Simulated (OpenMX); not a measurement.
# PbS (P1) in OpenMX: convergence with ElectronicTemperature

Aim: find how far ElectronicTemperature must go before the results for PbS settle, at PBE. This setting moves, with any that are tied to it; all else stays.

Everything below comes from runs of OpenMX 3.8.5. Logs are shortened: lines on timing, memory, paths and dates and some standing lists are left out, and cuts for length are marked.

### 1 The cell of the first run

The typed cell holds 4 atoms: a = 6.342 Å, b = 6.342 Å, c = 4.279 Å, α = 90.00°, β = 90.00°, γ = 141.71°.

The cell comes from a database or a generator and needn't be the stable form of this composition.

The cell isn't the ideal one: atoms moved at random, drawn with an rms of 0.05 Å.

### 2 With ElectronicTemperature 3000 K

File PbS.dat:

```
System.CurrrentDirectory             ./
System.Name                          PbS
DATA.PATH                            ./DFT_DATA13
level.of.stdout                      1
level.of.fileout                     0
Species.Number                       2
<Definition.of.Atomic.Species
  Pb  Pb8.0-s3p2d2           Pb_PBE13
  S   S7.0-s2p2d1            S_PBE13
Definition.of.Atomic.Species>

Atoms.Number                         4
Atoms.SpeciesAndCoordinates.Unit     AU
<Atoms.SpeciesAndCoordinates
    1  Pb    3.9072800044    8.3283518600    1.9553910120   7.000  7.000
    2  Pb    4.0187697983   -8.3355639168    6.0590580675   7.000  7.000
    3  S     3.9342946123    3.2864674851    1.9529973356   3.000  3.000
    4  S     3.8817157661   -3.3403031681    5.9762012826   3.000  3.000
Atoms.SpeciesAndCoordinates>

Atoms.UnitVectors.Unit               AU
<Atoms.UnitVectors
     3.9305409457  -11.3219102062    0.0000000000
     3.9305409457   11.3219102062    0.0000000000
     0.0000000000    0.0000000000    8.0867445760
Atoms.UnitVectors>

scf.XcType                           GGA-PBE
scf.SpinPolarization                 off
scf.ElectronicTemperature            3000.0
scf.energycutoff                     500.0
scf.maxIter                          100
scf.EigenvalueSolver                 band
scf.Kgrid                            5 5 5
scf.Mixing.Type                      rmm-diisk
scf.Init.Mixing.Weight               0.05
scf.Min.Mixing.Weight                0.001
scf.Max.Mixing.Weight                0.3
scf.Mixing.History                   25
scf.Mixing.StartPulay                8
scf.criterion                        1.0e-8
scf.stress.tensor                    on
MD.Type                              nomd
```

Potentials or basis: OpenMX 2013 PBE set, Pb8.0-s3p2d2, S7.0-s2p2d1, grid cutoff 500 Ry.

Launch:

```
> openmx PbS.dat -nt 1 > PbS.std
```

Run time: 2.2 min. Hardware: 1 thread of Intel Xeon 6975P-C (Granite Rapids), shared host; peak memory 1.3 GiB.

Results:

* Free energy: -4105.1007 eV
* Pressure: 3.0 GPa
* Largest force: 0.601 eV/Å
* Band gap on the k mesh: 1.22 eV, indirect (least direct gap 1.31 eV)
* Mulliken charges: Pb +0.24; S -0.24 e

### 3 With ElectronicTemperature 2000 K

PbS.dat: that of step 2 with these lines changed.

```diff
@@ -29,3 +29,3 @@
 scf.SpinPolarization                 off
-scf.ElectronicTemperature            3000.0
+scf.ElectronicTemperature            2000.0
 scf.energycutoff                     500.0
```

Potentials or basis: OpenMX 2013 PBE set, Pb8.0-s3p2d2, S7.0-s2p2d1, grid cutoff 500 Ry.

Launch:

```
> openmx PbS.dat -nt 1 > PbS.std
```

It took 2.1 min on 1 thread of Intel Xeon 6975P-C (Granite Rapids), shared host; peak memory 1.3 GiB.

What came out:

```yaml
Free_energy: -4105.0863 eV
Pressure: 2.9 GPa
Largest_force: 0.586 eV/Å
Band_gap_on_the_k_mesh: 1.21 eV, indirect (least direct gap 1.31 eV)
Mulliken_charges: Pb +0.24; S -0.24 e
```

### 4 With ElectronicTemperature 1200 K

PbS.dat: that of step 3 with these lines changed.

```diff
@@ -29,3 +29,3 @@
 scf.SpinPolarization                 off
-scf.ElectronicTemperature            2000.0
+scf.ElectronicTemperature            1200.0
 scf.energycutoff                     500.0
```

Launch:

```
> openmx PbS.dat -nt 1 > PbS.std
```

It took 2.4 min on 1 thread of Intel Xeon 6975P-C (Granite Rapids), shared host; peak memory 1.3 GiB.

Results:

```yaml
Free_energy: -4105.0842 eV
Pressure: 2.9 GPa
Largest_force: 0.581 eV/Å
Band_gap_on_the_k_mesh: 1.21 eV, indirect (least direct gap 1.31 eV)
Mulliken_charges: Pb +0.24; S -0.24 e
```

### 5 With ElectronicTemperature 800 K

PbS.dat: that of step 4 with these lines changed.

```diff
@@ -29,3 +29,3 @@
 scf.SpinPolarization                 off
-scf.ElectronicTemperature            1200.0
+scf.ElectronicTemperature            800.0
 scf.energycutoff                     500.0
```

Launch:

```
> openmx PbS.dat -nt 1 > PbS.std
```

Wall time 2.1 min (1 thread of Intel Xeon 6975P-C (Granite Rapids), shared host); peak memory 1.3 GiB.

Results:

* Free energy: -4105.0841 eV
* Pressure: 2.9 GPa
* Largest force: 0.581 eV/Å
* Band gap on the k mesh: 1.21 eV, indirect (least direct gap 1.31 eV)
* Mulliken charges: Pb +0.24; S -0.24 e

### 6 With ElectronicTemperature 500 K

PbS.dat: that of step 5 with these lines changed.

```diff
@@ -29,3 +29,3 @@
 scf.SpinPolarization                 off
-scf.ElectronicTemperature            800.0
+scf.ElectronicTemperature            500.0
 scf.energycutoff                     500.0
```

Potentials or basis: OpenMX 2013 PBE set, Pb8.0-s3p2d2, S7.0-s2p2d1, grid cutoff 500 Ry.

Launch:

```
> openmx PbS.dat -nt 1 > PbS.std
```

Wall time 2.1 min (1 thread of Intel Xeon 6975P-C (Granite Rapids), shared host); peak memory 1.3 GiB.

What came out:

```yaml
Free_energy: -4105.0841 eV
Pressure: 2.9 GPa
Largest_force: 0.581 eV/Å
Band_gap_on_the_k_mesh: 1.21 eV, indirect (least direct gap 1.31 eV)
Mulliken_charges: Pb +0.24; S -0.24 e
```

### 7 With ElectronicTemperature 300 K

PbS.dat: that of step 6 with these lines changed.

```diff
@@ -29,3 +29,3 @@
 scf.SpinPolarization                 off
-scf.ElectronicTemperature            500.0
+scf.ElectronicTemperature            300.0
 scf.energycutoff                     500.0
```

Launch:

```
> openmx PbS.dat -nt 1 > PbS.std
```

It took 2.1 min on 1 thread of Intel Xeon 6975P-C (Granite Rapids), shared host; peak memory 1.3 GiB.

What came out:

```yaml
Free_energy: -4105.0841 eV
Pressure: 2.9 GPa
Largest_force: 0.581 eV/Å
Band_gap_on_the_k_mesh: 1.21 eV, indirect (least direct gap 1.31 eV)
Mulliken_charges: Pb +0.24; S -0.24 e
```

### 8 With ElectronicTemperature 150 K

PbS.dat: that of step 7 with these lines changed.

```diff
@@ -29,3 +29,3 @@
 scf.SpinPolarization                 off
-scf.ElectronicTemperature            300.0
+scf.ElectronicTemperature            150.0
 scf.energycutoff                     500.0
```

Launch:

```
> openmx PbS.dat -nt 1 > PbS.std
```

It took 2 min on 1 thread of Intel Xeon 6975P-C (Granite Rapids), shared host; peak memory 1.3 GiB.

Results:

```yaml
Free_energy: -4105.0841 eV
Pressure: 2.9 GPa
Largest_force: 0.581 eV/Å
Band_gap_on_the_k_mesh: 1.21 eV, indirect (least direct gap 1.31 eV)
Mulliken_charges: Pb +0.24; S -0.24 e
```

### 9 With ElectronicTemperature 75 K

PbS.dat: that of step 8 with these lines changed.

```diff
@@ -29,3 +29,3 @@
 scf.SpinPolarization                 off
-scf.ElectronicTemperature            150.0
+scf.ElectronicTemperature            75.0
 scf.energycutoff                     500.0
```

Potentials or basis: OpenMX 2013 PBE set, Pb8.0-s3p2d2, S7.0-s2p2d1, grid cutoff 500 Ry.

Launch:

```
> openmx PbS.dat -nt 1 > PbS.std
```

PbS.out:

```text
Required cutoff energy (Ryd) for 3D-grids = 500.0000
      Used cutoff energy (Ryd) for 3D-grids = 521.8466, 521.8466, 473.2911
  Num. of grids of a-, b-, and c-axes = 54, 54, 56

  Num.Grid1.    54
  Num.Grid2.    54
  Num.Grid3.    56

  Cell_Volume =    719.740187325867 (Bohr^3)
  GridVol     =      0.004407580022 (Bohr^3)
  Cell vectors (bohr) of the grid cell (gtv)
    gtv_a =  0.072787795291, -0.209665003819,  0.000000000000
    gtv_b =  0.072787795291,  0.209665003819,  0.000000000000
    gtv_c =  0.000000000000,  0.000000000000,  0.144406153143
    |gtv_a| =  0.221940255406
    |gtv_b| =  0.221940255406
    |gtv_c| =  0.144406153143

***********************************************************

***********************************************************
                  SCF history at MD= 1
***********************************************************

   SCF=   1  NormRD=  1.000000000000  Uele= -22.695628381350
   SCF=   2  NormRD=  1.186465113362  Uele= -22.742321112828
   SCF=   3  NormRD=  1.136020910518  Uele= -22.757207623900
   SCF=   4  NormRD=  0.570746552469  Uele= -22.936232757113
   SCF=   5  NormRD=  0.297585627401  Uele= -23.074182444557
   SCF=   6  NormRD=  0.196962397615  Uele= -23.149328823801
   SCF=   7  NormRD=  0.137499003802  Uele= -23.191227668850
   SCF=   8  NormRD=  0.096763875243  Uele= -23.215197762317
   SCF=   9  NormRD=  0.009966038132  Uele= -23.248968739233
   SCF=  10  NormRD=  0.003973444802  Uele= -23.248831352422
   SCF=  11  NormRD=  0.000282728146  Uele= -23.247497395579
   SCF=  12  NormRD=  0.000141973349  Uele= -23.247445688351
   SCF=  13  NormRD=  0.000105564277  Uele= -23.247415179340
   SCF=  14  NormRD=  0.000010547220  Uele= -23.247408775348
   SCF=  15  NormRD=  0.000005531357  Uele= -23.247410138333
   SCF=  16  NormRD=  0.000002809398  Uele= -23.247409224340
   SCF=  17  NormRD=  0.000000151376  Uele= -23.247410009478
   SCF=  18  NormRD=  0.000000038805  Uele= -23.247410017721

***********************************************************
        Total energy (Hartree) at MD = 1
***********************************************************

  Uele.        -23.247410017721

  Ukin.         78.527272936930
  UH0.       -1688.945546165461
  UH1.           0.028102449174
  Una.         -53.997032335935
  Unl.         -19.340733641099
  Uxc0.        -16.681350807433
  Uxc1.        -16.681350807433
  Ucore.      1566.231578560559
  Uhub.          0.000000000000
  Ucs.           0.000000000000
  Uzs.           0.000000000000
  Uzo.           0.000000000000
  Uef.           0.000000000000
  UvdW           0.000000000000
  Utot.       -150.859059810699

  Note:
[... 19 lines left out ...]
  (see also PRB 72, 045121(2005) for the energy contributions)

  Chemical potential (Hartree)      -0.156250000000

***********************************************************
           Eigenvalues (Hartree) of SCF KS-eq.
***********************************************************

   Chemical Potential (Hatree) =  -0.15625000000000
   Number of States            =  40.00000000000000
   Eigenvalues
              Up-spin           Down-spin

   kloop=0
   k1=  -0.40000 k2=  -0.40000 k3=  -0.40000

    1   -0.79033443192321  -0.79033443192321
    2   -0.78914681784712  -0.78914681784712
    3   -0.78691363740832  -0.78691363740832
    4   -0.78585466838419  -0.78585466838419
    5   -0.78544320741913  -0.78544320741913
    6   -0.78511449425213  -0.78511449425213
[... 18 lines left out ...]
   25   -0.00572644407148  -0.00572644407148
   26    0.00233273365405   0.00233273365405
   [... 38 higher levels ...]
[... 4 lines left out ...]
    1   -0.79100319026792  -0.79100319026792
    2   -0.78764950673136  -0.78764950673136
    3   -0.78663266115819  -0.78663266115819
    4   -0.78599997498663  -0.78599997498663
    5   -0.78547222459372  -0.78547222459372
    6   -0.78533739051238  -0.78533739051238
[... 18 lines left out ...]
   25    0.00450811495385   0.00450811495385
   26    0.01838496257622   0.01838496257622
   [... 38 higher levels ...]

   [... 60 further k-points ...]

   kloop=62
   k1=   0.00000 k2=  -0.00000 k3=   0.00000

    1   -0.79242012538908  -0.79242012538908
    2   -0.78773842968886  -0.78773842968886
    3   -0.78710940792072  -0.78710940792072
    4   -0.78654010960481  -0.78654010960481
    5   -0.78559936740340  -0.78559936740340
    6   -0.78501445227137  -0.78501445227137
[... 18 lines left out ...]
   25    0.01663547798286   0.01663547798286
   26    0.02252972308982   0.02252972308982
   [... 38 higher levels ...]

***********************************************************
                   Mulliken populations
***********************************************************

  Total spin moment (muB)   0.000000000

                    Up spin      Down spin     Sum           Diff
      1   Pb      6.879632647  6.879632647  13.759265295   0.000000000
      2   Pb      6.881673043  6.881673043  13.763346087   0.000000000
      3    S      3.118701171  3.118701171   6.237402341   0.000000000
      4    S      3.119993139  3.119993139   6.239986277   0.000000000

 Sum of MulP: up   =    20.00000 down          =    20.00000
              total=    40.00000 ideal(neutral)=    40.00000

  Decomposed Mulliken populations

    1   Pb          Up spin      Down spin     Sum           Diff
            multiple
  s           0    0.953402603  0.953402603   1.906805205   0.000000000
   sum over m      0.953402603  0.953402603   1.906805205   0.000000000
  s           1    0.000088915  0.000088915   0.000177829   0.000000000
   sum over m      0.000088915  0.000088915   0.000177829   0.000000000
  s           2    0.002268653  0.002268653   0.004537307   0.000000000
   sum over m      0.002268653  0.002268653   0.004537307   0.000000000
   sum over m+mul  0.955760171  0.955760171   1.911520341   0.000000000
  px          0    0.236682684  0.236682684   0.473365368   0.000000000
  py          0    0.262578052  0.262578052   0.525156103   0.000000000
  pz          0    0.237427080  0.237427080   0.474854160   0.000000000
   sum over m      0.736687816  0.736687816   1.473375631   0.000000000
  px          1    0.000471507  0.000471507   0.000943014   0.000000000
  py          1    0.010673457  0.010673457   0.021346915   0.000000000
  pz          1    0.000552500  0.000552500   0.001105000   0.000000000
   sum over m      0.011697464  0.011697464   0.023394929   0.000000000
   sum over m+mul  0.748385280  0.748385280   1.496770560   0.000000000
  d3z^2-r^2   0    0.999277538  0.999277538   1.998555076   0.000000000
  dx^2-y^2    0    0.997868437  0.997868437   1.995736873   0.000000000
  dxy         0    0.999853717  0.999853717   1.999707434   0.000000000
  dxz         0    0.998458107  0.998458107   1.996916213   0.000000000
  dyz         0    0.999497141  0.999497141   1.998994282   0.000000000
   sum over m      4.994954939  4.994954939   9.989909879   0.000000000
  d3z^2-r^2   1    0.031877774  0.031877774   0.063755548   0.000000000
  dx^2-y^2    1    0.032679226  0.032679226   0.065358452   0.000000000
  dxy         1    0.029766308  0.029766308   0.059532615   0.000000000
  dxz         1    0.059646414  0.059646414   0.119292828   0.000000000
  dyz         1    0.026562536  0.026562536   0.053125073   0.000000000
   sum over m      0.180532258  0.180532258   0.361064515   0.000000000
   sum over m+mul  5.175487197  5.175487197  10.350974394   0.000000000
[... 57 lines left out ...]
    4    S          Up spin      Down spin     Sum           Diff
            multiple
  s           0    0.915063219  0.915063219   1.830126439   0.000000000
   sum over m      0.915063219  0.915063219   1.830126439   0.000000000
  s           1    0.004529086  0.004529086   0.009058172   0.000000000
   sum over m      0.004529086  0.004529086   0.009058172   0.000000000
   sum over m+mul  0.919592306  0.919592306   1.839184611   0.000000000
  px          0    0.720599517  0.720599517   1.441199034   0.000000000
  py          0    0.718833017  0.718833017   1.437666033   0.000000000
  pz          0    0.715438741  0.715438741   1.430877482   0.000000000
   sum over m      2.154871275  2.154871275   4.309742549   0.000000000
  px          1    0.000948628  0.000948628   0.001897256   0.000000000
  py          1    0.001587946  0.001587946   0.003175893   0.000000000
  pz          1    0.000215117  0.000215117   0.000430234   0.000000000
   sum over m      0.002751691  0.002751691   0.005503383   0.000000000
   sum over m+mul  2.157622966  2.157622966   4.315245932   0.000000000
  d3z^2-r^2   0    0.006137380  0.006137380   0.012274760   0.000000000
  dx^2-y^2    0    0.011247155  0.011247155   0.022494311   0.000000000
  dxy         0    0.005349632  0.005349632   0.010699263   0.000000000
  dxz         0    0.014673471  0.014673471   0.029346942   0.000000000
  dyz         0    0.005370230  0.005370230   0.010740459   0.000000000
   sum over m      0.042777867  0.042777867   0.085555735   0.000000000
   sum over m+mul  0.042777867  0.042777867   0.085555735   0.000000000

***********************************************************
       xyz-coordinates (Ang) and forces (Hartree/Bohr)
***********************************************************

<coordinates.forces
  4
    1    Pb     2.06764   4.40717   1.03475  -0.000063266729  0.007666385943  0.000255691480
    2    Pb     2.12664  -4.41099   3.20632  -0.000834199872 -0.010563587900 -0.000762573579
    3     S     2.08194   1.73912   1.03348   0.000248071958 -0.008408265243  0.000286047871
    4     S     2.05412  -1.76761   3.16247   0.000666889462  0.011268253814  0.000198293901
coordinates.forces>

***********************************************************
       Fractional coordinates of the final structure
***********************************************************

     1     Pb     0.12924300000388   0.86483900000036   0.24180200000421
     2     Pb     0.87933999999714   0.14310700000079   0.74925799999696
     3      S     0.35533999999981   0.64561499999939   0.24150600000353
     4      S     0.64130400000194   0.34627400000505   0.73901200000013
```

Run time: 2.2 min. Hardware: 1 thread of Intel Xeon 6975P-C (Granite Rapids), shared host; peak memory 1.3 GiB.

What came out:

```yaml
Free_energy: -4105.0841 eV
Pressure: 2.9 GPa
Largest_force: 0.581 eV/Å
Band_gap_on_the_k_mesh: 1.21 eV, indirect (least direct gap 1.31 eV)
Mulliken_charges: Pb +0.24; S -0.24 e
```

### 10 The series at a glance

```tsv
ElectronicTemperature	energy less the tightest run, at zero smearing (meV/atom)	largest force (eV/Å)	gap on the mesh (eV)	SCF cycles	CPU time (s)	peak memory (GiB)
3000 K	5.32	0.601	1.219	18	130	1.3
2000 K	0.96	0.586	1.212	18	130	1.3
1200 K	0.05	0.581	1.210	18	140	1.3
800 K	0.00	0.581	1.210	18	120	1.3
500 K	0.00	0.581	1.210	18	130	1.3
300 K	0.00	0.581	1.210	18	130	1.3
150 K	0.00	0.581	1.210	18	120	1.3
75 K	0.00	0.581	1.210	18	130	1.3
```

Against the tightest run, the energy stays within 1 meV/atom from 2000 K on; the largest force stays within 0.005 eV/Å from 1200 K on; the gap on the mesh stays within 0.01 eV from 3000 K on. The tightest run that finished is the yardstick and may itself not be fully converged.

Caveats: spin-orbit coupling is left out, which as a rule narrows the gap of such compounds by several tenths of an eV; an odd mesh through Γ misses points on the zone boundary, where band edges often lie; the basis of atomic orbitals isn't converged, which shifts pressures, moduli and gaps.
